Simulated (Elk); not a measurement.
## CsH under changes of volume

One of the cells (33.049 Å³/atom); the others are scaled copies at fixed shape and fractional positions:

```
CELL_PARAMETERS angstrom
0.00000 3.20911 3.20911
3.20911 0.00000 3.20911
3.20911 3.20911 0.00000
ATOMIC_POSITIONS crystal
Cs 0.00000 0.00000 0.00000
H 0.50000 0.50000 0.50000
```

* Program: Elk 11.2.3 (patched build)
* Functional: PBE
* Potentials or basis: APW+lo converged
* rgkmax: 10
* k mesh: 7 × 7 × 7
* Occupations: fermi-dirac, width 0.05 eV
* Spin: no spin polarisation

```csv
volume (Å³/atom),energy over the lowest point (meV/atom),gap on the mesh (eV)
30.457,7.88,2.51
31.105,4.52,2.54
31.753,2.15,2.56
33.049,0.00,2.59
33.697,?,?
34.345,0.81,2.62
```

Question: What does the run at 33.697 Å³/atom give?

Answer: Energy over the lowest point 0.07 meV/atom; gap on the mesh 2.60 eV.

Worked out: A Birch-Murnaghan fit of order 3 (a polynomial in V^(-2/3)) to the other rows has its minimum at 33.31 Å³/atom with B0 = V·E''(V) = 9.0 GPa and B' = 3.9. It gives 0.07 meV/atom at 33.697 Å³/atom, against the run's 0.07. A straight line through the other rows of the gap, of slope 0.881 eV per unit of ln V (its deformation potential), gives 2.61 eV, against the run's 2.60.

Energies are extrapolated to zero smearing.

Caveats: spin-orbit coupling is left out, which moves the levels of the heavy elements; an odd mesh through Γ misses points on the zone boundary, where band edges often lie.

Timing: 6 timed runs behind this (PBE equation of state; inputs of 2 atoms) took 32 to 44 s of wall time each (median 39 s), on 4 threads of Intel Xeon Platinum 8488C (Sapphire Rapids). Launch command: `OMP_NUM_THREADS=4 elk`. The hosts were shared, so the times are rough.
